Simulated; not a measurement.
Here is a calculation.

File input.yaml:

```yaml
crystal:
  lattice:
    - [0.0, 2.024805, 2.024805]
    - [2.024805, 0.0, 2.024805]
    - [2.024805, 2.024805, 0.0]
  atoms:
    - { symbol: Al, position: [0.0, 0.0, 0.0], spin: 0.5 }
kpoints:
  mp_grid: { grid: [11, 11, 11], shift: [0.5, 0.5, 0.5] }
scf:
  occupations: { method: cold, width: 0.01 }
  mixing: { preconditioner: ldos }
hamiltonian:
  xc: { exchange: r2scan, correlation: pbe }
  pseudopotentials: { kind: all_electron, lapw: { basis_error: 0.0005 } }
magnetization:
  spin_polarized: true
  spin_locking: { lock_spins: true }
output:
  eigenvalues: true
  optics:
    e_range: [0, 14]
    de: 0.1
    sigma: 0.15
    nscf_kmesh: { grid: [16, 16, 16] }
```

Potentials or basis: all-electron LAPW, scalar-relativistic.

Run with:

```sh
$ dft run input.yaml --threads 1 --pin off --max-ram 2560MiB --backend cpu --events-out ev --progress --plain --runs-dir out
```

(1) Estimate the band gap on the k mesh.

Answers

(1) none (metal or under the smearing width).

Caveat: local fields are left out; the basis missed its error target; each atom's moment is held at its typed value, so this isn't a free magnetic state.

Run time: the run behind this needed 2.5 min (wall time) on one thread of Arm Neoverse V2, with a peak memory of 0.84 GiB. The host was shared, so the time is rough. The program was a development build.
